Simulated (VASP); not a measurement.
Crystal: TlCl.

```
CELL_PARAMETERS angstrom
0.00000 3.21955 3.21955
3.21955 0.00000 3.21955
3.21955 3.21955 0.00000
ATOMIC_POSITIONS crystal
Tl 0.00000 0.00000 0.00000
Cl 0.50000 0.50000 0.50000
```

The cell comes from a database or a generator and needn't be the stable form of this composition.

Base run:

| Quantity | Value |
| --- | --- |
| Program | VASP 6.6.1 |
| Functional | revPBE |
| Potentials or basis | VASP PAW PBE potentials, release 64 (Tl_d, Cl) |
| Cutoff | 520 eV |
| k mesh | 7 × 7 × 7 |
| Occupations | fermi-dirac, width 0.05 eV |
| Spin | no spin polarisation |

Its results: band gap on the k mesh 2.88 eV, direct; pressure 2.1 GPa.

Q: The run is repeated on the same cell with these changes: functional from revPBE to BLYP. What comes out?

A: Band gap on the k mesh 2.76 eV, direct; pressure 2.3 GPa.

Caveats: the PAW data sets were made with another functional, which shifts forces and pressure a little; spin-orbit coupling is left out, which as a rule narrows the gap of such compounds by several tenths of an eV; the mesh misses the band edges, which the band path finds closer together.

Wall times with 2 atoms in the input: revPBE band structure, 53 s; BLYP band structure, 58 s. They ran on one MPI rank of Intel Xeon 6975P-C (Granite Rapids). Launch command: `mpirun -np 1 vasp_std > vasp.out`. Each time covers all that its run computed. The hosts were shared, so the times are rough.
